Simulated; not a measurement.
TlI:

```
Tl I
1.0
     4.19800    0.00000    0.00000
     0.00000    4.19800    0.00000
     0.00000    0.00000    4.19800
Tl I
1 1
Direct
  0.00000 0.00000 0.00000
  0.50000 0.50000 0.50000
```

| Quantity | Value |
| --- | --- |
| Program | unnamed code |
| Task | single point |
| Functional | PBE |
| Potentials or basis | built-in PAW |
| Cutoff | 420 eV (not typed: the program's choice for these potentials) |
| k mesh | 6 × 6 × 6 |
| Occupations | fermi-dirac, width 0.05 eV |
| Spin | no spin polarisation |

On this cell: pressure 1.2 GPa; largest force zero by symmetry; band gap on the k mesh 1.62 eV, indirect (least direct gap 1.97 eV).

The same run follows on a disturbed copy (atoms moved at random, drawn with an rms of 0.05 Å):

```xyz
2
Lattice="4.1980 0.0000 0.0000 0.0000 4.1980 0.0000 0.0000 0.0000 4.1980" Properties=species:S:1:pos:R:3 pbc="T T T"
Tl   -0.0042   -0.0281    0.0252
I     2.0945    2.1189    2.0769
```

**Question.** What does the disturbed cell give?

**Answer.** The energy moves by +0.3 meV/atom; pressure 1.2 GPa; largest force 0.020 eV/Å; band gap on the k mesh 1.62 eV, indirect (least direct gap 1.98 eV).

Forces on the atoms (eV/Å):
```
Tl   0.000  0.014 -0.014
I    0.000 -0.014  0.014
```

Caveats: spin-orbit coupling is left out, which as a rule narrows the gap of such compounds by several tenths of an eV.

A k mesh can miss the band edges.

Of two timed runs behind this (PBE single point; inputs of 2 atoms), the shorter needed 1.3 s of wall time and the longer 12 s, on one thread of Intel Xeon at 2.3 GHz. Launch command: `dft run input.yaml --threads 1 --pin off --max-ram 3584MiB --backend cpu --events-out ev --progress --plain --runs-dir out`. The hosts were shared with other jobs. The program was a development build.
